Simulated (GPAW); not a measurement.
# TiAl (Pm-3m) in GPAW: notebook, part 3 of 3

GPAW 26.7.0. The steps go on from the part before.

## 6. Relaxation of cell and atoms, PBEsol+D4

The input, run.py:

```python
from ase import Atoms
from ase.calculators.mixing import SumCalculator
from ase.filters import FrechetCellFilter
from ase.io import write
from ase.optimize import BFGS
from dftd4.ase import DFTD4
from gpaw import GPAW, PW, setup_paths

setup_paths.insert(0, '.')

atoms = Atoms(['Ti', 'Al'],
              cell=[[3.179064, 0.0, 0.0],
                    [0.0, 3.179064, 0.0],
                    [0.0, 0.0, 3.179064]],
              scaled_positions=[[0.0, 0.0, 0.0],
                                [0.5, 0.5, 0.5]],
              pbc=True)

calc = GPAW(mode=PW(600),
            xc='PBEsol',
            kpts={'size': (8, 8, 8), 'gamma': True},
            occupations={'name': 'fermi-dirac', 'width': 0.05},
            nbands=17,
            convergence={'density': 1e-05, 'forces': 0.0001},
            maxiter=150,
            txt='gpaw.txt')
atoms.calc = SumCalculator([calc, DFTD4(method='pbesol')])
opt = BFGS(FrechetCellFilter(atoms), trajectory='relax.traj', logfile='-')
done = opt.run(fmax=0.02, steps=60)
calc.write('gs.gpw')
write('result.traj', atoms)
print('Converged:', done)
print('Cell:', atoms.cell.cellpar().round(4))
print('Volume:', round(atoms.get_volume(), 4))
print(atoms.get_scaled_positions().round(5))
```

Potentials or basis: PAW data sets generated in the run's folder for this functional, pw.

Started as:

```console
$ gpaw-setup -f PBEsol Al Ti
$ OMP_NUM_THREADS=1 python run.py
```

gpaw.txt:

```text
__  _  _
 | _ |_)|_||  |
 |__||  | ||/\| - 26.7.0

Input parameters:
  mode=PW(ecut=600.0),
  convergence={'density': 1e-05, 'forces': 0.0001},
  kpts=MonkhorstPack(size=(8, 8, 8), gamma=True),
  maxiter=150,
  nbands=17,
  occupations=Occupations(name='fermi-dirac', width=0.05),
  xc=XC(name='PBEsol')

Diagonalizing LCAO Hamiltonian
Converting LCAO to pw mode
   .-------.
  /|       |
 * |       |
 | |  Al   |
 | .-------.
 |/       /
 Ti------*

Atoms  # Å, Bohr magnetons
|   | symbol |        x |        y |        z |    initial magnetic moments |
|---|--------|----------|----------|----------|-----------------------------|
| 0 |     Ti | 0.000000 | 0.000000 | 0.000000 | ( 0.0000,  0.0000,  0.0000) |
| 1 |     Al | 1.589532 | 1.589532 | 1.589532 | ( 0.0000,  0.0000,  0.0000) |

Unit cell  # Å
| periodic |        x |        y |        z |  lengths |    angles |
|----------|----------|----------|----------|----------|-----------|
|      yes | 3.179064 | 0.000000 | 0.000000 | 3.179064 | 90.000000 |
|      yes | 0.000000 | 3.179064 | 0.000000 | 3.179064 | 90.000000 |
|      yes | 0.000000 | 0.000000 | 3.179064 | 3.179064 | 90.000000 |

Number of symmetries: 48
Symmetry operations  # r_c * U_cc + t_c -> r_c
|    | kind |            matrix            |
|----|------|------------------------------|
|  0 |  E   |  1, 0, 0,  0, 1, 0,  0, 0, 1 |
|  1 |  σ   |  1, 0, 0,  0, 1, 0,  0, 0,-1 |
|  2 |  σ   |  1, 0, 0,  0, 0, 1,  0, 1, 0 |
|  3 |  C4  |  1, 0, 0,  0, 0, 1,  0,-1, 0 |
|  4 |  C4  |  1, 0, 0,  0, 0,-1,  0, 1, 0 |
|  5 |  σ   |  1, 0, 0,  0, 0,-1,  0,-1, 0 |
|  6 |  σ   |  1, 0, 0,  0,-1, 0,  0, 0, 1 |
|  7 |  C2  |  1, 0, 0,  0,-1, 0,  0, 0,-1 |
|  8 |  σ   |  0, 1, 0,  1, 0, 0,  0, 0, 1 |
|  9 |  C2  |  0, 1, 0,  1, 0, 0,  0, 0,-1 |
| 10 |  C3  |  0, 1, 0,  0, 0, 1,  1, 0, 0 |
| 11 |  S6  |  0, 1, 0,  0, 0, 1, -1, 0, 0 |
| 12 |  S6  |  0, 1, 0,  0, 0,-1,  1, 0, 0 |
| 13 |  C3  |  0, 1, 0,  0, 0,-1, -1, 0, 0 |
| 14 |  C4  |  0, 1, 0, -1, 0, 0,  0, 0, 1 |
| 15 |  S4  |  0, 1, 0, -1, 0, 0,  0, 0,-1 |
| 16 |  C3  |  0, 0, 1,  1, 0, 0,  0, 1, 0 |
| 17 |  S6  |  0, 0, 1,  1, 0, 0,  0,-1, 0 |
| 18 |  σ   |  0, 0, 1,  0, 1, 0,  1, 0, 0 |
| 19 |  C4  |  0, 0, 1,  0, 1, 0, -1, 0, 0 |
| 20 |  C2  |  0, 0, 1,  0,-1, 0,  1, 0, 0 |
| 21 |  S4  |  0, 0, 1,  0,-1, 0, -1, 0, 0 |
[... 213 lines left out ...]
No gap
No difference between direct/indirect transitions

Stress tensor  # eV/Ang^3
|        x |        y |        z |
|----------|----------|----------|
| 0.015300 | 0.000000 | 0.000000 |
| 0.000000 | 0.015300 | 0.000000 |
| 0.000000 | 0.000000 | 0.015300 |

Forces  # eV/Ang
|       x |       y |       z |
|---------|---------|---------|
| 0.00000 | 0.00000 | 0.00000 |  # Ti   0
| 0.00000 | 0.00000 | 0.00000 |  # Al   1

Interpolating wave functions to new cell

            Al

       Ti

Atoms  # Å, Bohr magnetons
|   | symbol |         x |        y |        z |    initial magnetic moments |
|---|--------|-----------|----------|----------|-----------------------------|
| 0 |     Ti | -0.000000 | 0.000000 | 0.000000 | ( 0.0000,  0.0000,  0.0000) |
| 1 |     Al |  1.584897 | 1.584897 | 1.584897 | ( 0.0000,  0.0000,  0.0000) |

Unit cell  # Å
| periodic |         x |        y |         z |  lengths |    angles |
|----------|-----------|----------|-----------|----------|-----------|
|      yes |  3.169793 | 0.000000 | -0.000000 | 3.169793 | 90.000000 |
|      yes |  0.000000 | 3.169793 |  0.000000 | 3.169793 | 90.000000 |
|      yes | -0.000000 | 0.000000 |  3.169793 | 3.169793 | 90.000000 |

Number of symmetries: 48
Symmetry operations  # r_c * U_cc + t_c -> r_c
|    | kind |            matrix            |
|----|------|------------------------------|
|  0 |  E   |  1, 0, 0,  0, 1, 0,  0, 0, 1 |
|  1 |  σ   |  1, 0, 0,  0, 1, 0,  0, 0,-1 |
|  2 |  σ   |  1, 0, 0,  0, 0, 1,  0, 1, 0 |
|  3 |  C4  |  1, 0, 0,  0, 0, 1,  0,-1, 0 |
|  4 |  C4  |  1, 0, 0,  0, 0,-1,  0, 1, 0 |
|  5 |  σ   |  1, 0, 0,  0, 0,-1,  0,-1, 0 |
|  6 |  σ   |  1, 0, 0,  0,-1, 0,  0, 0, 1 |
|  7 |  C2  |  1, 0, 0,  0,-1, 0,  0, 0,-1 |
|  8 |  σ   |  0, 1, 0,  1, 0, 0,  0, 0, 1 |
|  9 |  C2  |  0, 1, 0,  1, 0, 0,  0, 0,-1 |
| 10 |  C3  |  0, 1, 0,  0, 0, 1,  1, 0, 0 |
| 11 |  S6  |  0, 1, 0,  0, 0, 1, -1, 0, 0 |
| 12 |  S6  |  0, 1, 0,  0, 0,-1,  1, 0, 0 |
| 13 |  C3  |  0, 1, 0,  0, 0,-1, -1, 0, 0 |
| 14 |  C4  |  0, 1, 0, -1, 0, 0,  0, 0, 1 |
| 15 |  S4  |  0, 1, 0, -1, 0, 0,  0, 0,-1 |
| 16 |  C3  |  0, 0, 1,  1, 0, 0,  0, 1, 0 |
| 17 |  S6  |  0, 0, 1,  1, 0, 0,  0,-1, 0 |
| 18 |  σ   |  0, 0, 1,  0, 1, 0,  1, 0, 0 |
| 19 |  C4  |  0, 0, 1,  0, 1, 0, -1, 0, 0 |
| 20 |  C2  |  0, 0, 1,  0,-1, 0,  1, 0, 0 |
| 21 |  S4  |  0, 0, 1,  0,-1, 0, -1, 0, 0 |
[... 215 lines left out ...]
Stress tensor  # eV/Ang^3
|        x |        y |        z |
|----------|----------|----------|
| 0.009172 | 0.000000 | 0.000000 |
| 0.000000 | 0.009172 | 0.000000 |
| 0.000000 | 0.000000 | 0.009172 |

Forces  # eV/Ang
|        x |        y |        z |
|----------|----------|----------|
| -0.00000 | -0.00000 | -0.00000 |  # Ti   0
|  0.00000 |  0.00000 |  0.00000 |  # Al   1

Interpolating wave functions to new cell

            Al

       Ti

Atoms  # Å, Bohr magnetons
|   | symbol |         x |         y |         z |    initial magnetic moments |
|---|--------|-----------|-----------|-----------|-----------------------------|
| 0 |     Ti | -0.000000 | -0.000000 | -0.000000 | ( 0.0000,  0.0000,  0.0000) |
| 1 |     Al |  1.570380 |  1.570380 |  1.570380 | ( 0.0000,  0.0000,  0.0000) |

Unit cell  # Å
| periodic |         x |         y |         z |  lengths |    angles |
|----------|-----------|-----------|-----------|----------|-----------|
|      yes |  3.140761 | -0.000000 |  0.000000 | 3.140761 | 90.000000 |
|      yes | -0.000000 |  3.140761 | -0.000000 | 3.140761 | 90.000000 |
|      yes |  0.000000 | -0.000000 |  3.140761 | 3.140761 | 90.000000 |

Number of symmetries: 48
Symmetry operations  # r_c * U_cc + t_c -> r_c
|    | kind |            matrix            |
|----|------|------------------------------|
|  0 |  E   |  1, 0, 0,  0, 1, 0,  0, 0, 1 |
|  1 |  σ   |  1, 0, 0,  0, 1, 0,  0, 0,-1 |
|  2 |  σ   |  1, 0, 0,  0, 0, 1,  0, 1, 0 |
|  3 |  C4  |  1, 0, 0,  0, 0, 1,  0,-1, 0 |
|  4 |  C4  |  1, 0, 0,  0, 0,-1,  0, 1, 0 |
|  5 |  σ   |  1, 0, 0,  0, 0,-1,  0,-1, 0 |
|  6 |  σ   |  1, 0, 0,  0,-1, 0,  0, 0, 1 |
|  7 |  C2  |  1, 0, 0,  0,-1, 0,  0, 0,-1 |
|  8 |  σ   |  0, 1, 0,  1, 0, 0,  0, 0, 1 |
|  9 |  C2  |  0, 1, 0,  1, 0, 0,  0, 0,-1 |
| 10 |  C3  |  0, 1, 0,  0, 0, 1,  1, 0, 0 |
| 11 |  S6  |  0, 1, 0,  0, 0, 1, -1, 0, 0 |
| 12 |  S6  |  0, 1, 0,  0, 0,-1,  1, 0, 0 |
| 13 |  C3  |  0, 1, 0,  0, 0,-1, -1, 0, 0 |
| 14 |  C4  |  0, 1, 0, -1, 0, 0,  0, 0, 1 |
| 15 |  S4  |  0, 1, 0, -1, 0, 0,  0, 0,-1 |
| 16 |  C3  |  0, 0, 1,  1, 0, 0,  0, 1, 0 |
| 17 |  S6  |  0, 0, 1,  1, 0, 0,  0,-1, 0 |
| 18 |  σ   |  0, 0, 1,  0, 1, 0,  1, 0, 0 |
| 19 |  C4  |  0, 0, 1,  0, 1, 0, -1, 0, 0 |
| 20 |  C2  |  0, 0, 1,  0,-1, 0,  1, 0, 0 |
| 21 |  S4  |  0, 0, 1,  0,-1, 0, -1, 0, 0 |
[... 194 lines left out ...]
|------------|---------------|-----------|
|          0 |       -47.861 |     2.000 |
|          1 |       -24.178 |     2.000 |
|          2 |       -24.178 |     2.000 |
|          3 |       -24.178 |     2.000 |
|          4 |        -0.716 |     2.000 |
|          5 |         7.183 |     2.000 |
|          6 |         7.183 |     2.000 |
|          7 |        10.590 |     0.000 |
|          8 |        10.590 |     0.000 |
|          9 |        10.590 |     0.000 |
|         10 |        13.291 |     0.000 |
|         11 |        13.291 |     0.000 |
|         12 |        13.291 |     0.000 |
|         13 |        17.770 |     0.000 |
|         14 |        17.770 |     0.000 |
|        ... |               |           |
|         16 |        27.133 |     0.000 |

No gap
No difference between direct/indirect transitions

Stress tensor  # eV/Ang^3
|         x |         y |         z |
|-----------|-----------|-----------|
| -0.011620 |  0.000000 |  0.000000 |
|  0.000000 | -0.011620 | -0.000000 |
|  0.000000 | -0.000000 | -0.011620 |

Forces  # eV/Ang
|       x |        y |        z |
|---------|----------|----------|
| 0.00000 | -0.00000 | -0.00000 |  # Ti   0
| 0.00000 |  0.00000 | -0.00000 |  # Al   1

# Writing to gs.gpw (mode='')
```

It took 42 s on 1 thread of Intel Xeon Platinum 8259CL at 2.50GHz (Skylake/Cascade Lake), shared host; peak memory 0.17 GiB.

What came out:

```
Free energy                            : -12.1433 eV
Relaxed volume                         : 15.49 Å³/atom
Relaxed cell                           : a = 3.141 Å, b = 3.141 Å, c = 3.141 Å, α = 90.00°, β = 90.00°, γ = 90.00°
Space group after relaxing (to 0.05 Å) : Pm-3m (No. 221)
Energy gained by relaxing              : 5.8 meV/atom
Ionic steps                            : 3
Pressure after relaxing                : 0.1 GPa
Band gap on the k mesh                 : none (metal or under the smearing width)
Dispersion energy per atom             : -0.174 eV
```

The path:
| step | energy change (eV) | largest force (eV/Å) | pressure (GPa) | volume (Å³) |
| --- | --- | --- | --- | --- |
| 1 | 0.0000 | 0.0000 | -4.08 | 32.13 |
| 2 | -0.0057 | 0.0000 | -3.12 | 31.85 |
| 3 | -0.0115 | 0.0000 | 0.12 | 30.98 |

Final structure:
```cif
data_structure
_symmetry_space_group_name_H-M 'P 1'
_symmetry_Int_Tables_number 1
_cell_length_a 3.1408
_cell_length_b 3.1408
_cell_length_c 3.1408
_cell_angle_alpha 90.000
_cell_angle_beta 90.000
_cell_angle_gamma 90.000
_cell_volume 30.98
loop_
_atom_site_label
_atom_site_type_symbol
_atom_site_fract_x
_atom_site_fract_y
_atom_site_fract_z
_atom_site_occupancy
Ti1 Ti 0.00000 0.00000 0.00000 1
Al1 Al 0.50000 0.50000 0.50000 1
```

Caveat: the real-space grid changes only in steps as the cell moves; pairwise dispersion overbinds metals, which lowers pressure and volume.

## 7. Summary

| level | gap on the mesh (eV) | pressure (GPa) | relaxed volume (Å³/atom) |
| --- | --- | --- | --- |
| PBEsol | none | 0.0 | 15.72 |
| PBEsol+D3 | none | 0.0 | 15.27 |
| PBEsol+D3(BJ) | none | 0.0 | 15.09 |
| PBEsol+D3(BJ)+ATM | none | 0.0 | 15.20 |
| PBEsol+D4 | none | 0.1 | 15.49 |

Alike in all rows: task relaxation of cell and atoms; potentials or basis PAW data sets generated in the run's folder for this functional, pw; no spin polarisation; cell relaxed; k mesh 8 × 8 × 8; cutoff (eV) 600; smearing fermi-dirac 0.05 eV.

Caveats: the real-space grid changes only in steps as the cell moves; pairwise dispersion overbinds metals, which lowers pressure and volume (some runs).

Absolute energies hang on the potentials; compare differences alone.
